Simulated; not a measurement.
Computed with an electronic-structure code, DFT PBE, scalar-relativistic, plane waves, PAW. Settings: cutoff 420 eV, Γ-centred meshes spaced at most about 0.3 Å⁻¹ (2π included), Gaussian smearing. No spin polarisation.

All energies are static (0 K, no zero-point motion).

Question: Which of these relaxed structures of SrO is the lowest in energy?
A. Space group Fm-3m (No. 225), cubic, a = 5.195 Å. Around Sr lie 6 O at 2.60 Å; O is surrounded by 6 Sr at 2.60 Å.
B. Space group Cccm (No. 66), orthorhombic, a = 3.775 Å, b = 6.345 Å, c = 6.526 Å. Around Sr lie 4 O at 2.46 Å; O is surrounded by 4 Sr at 2.46 Å.

Answer: A. The other, B, lies 0.31 eV/atom higher. Forms: A rock salt type, Fm-3m; B Cccm. Counting O atoms around Sr (those within 1.25 times the shortest such distance or 1.15 times the sum of covalent radii): A has Sr 6; B has Sr 4. Origin: A, reached from a cell as deposited in COD, among other starts; B, invented.

Cells relaxed within their symmetry can be saddle points. Some structure types and database cells were kept out of the candidates from the start, so a known form may be missing.
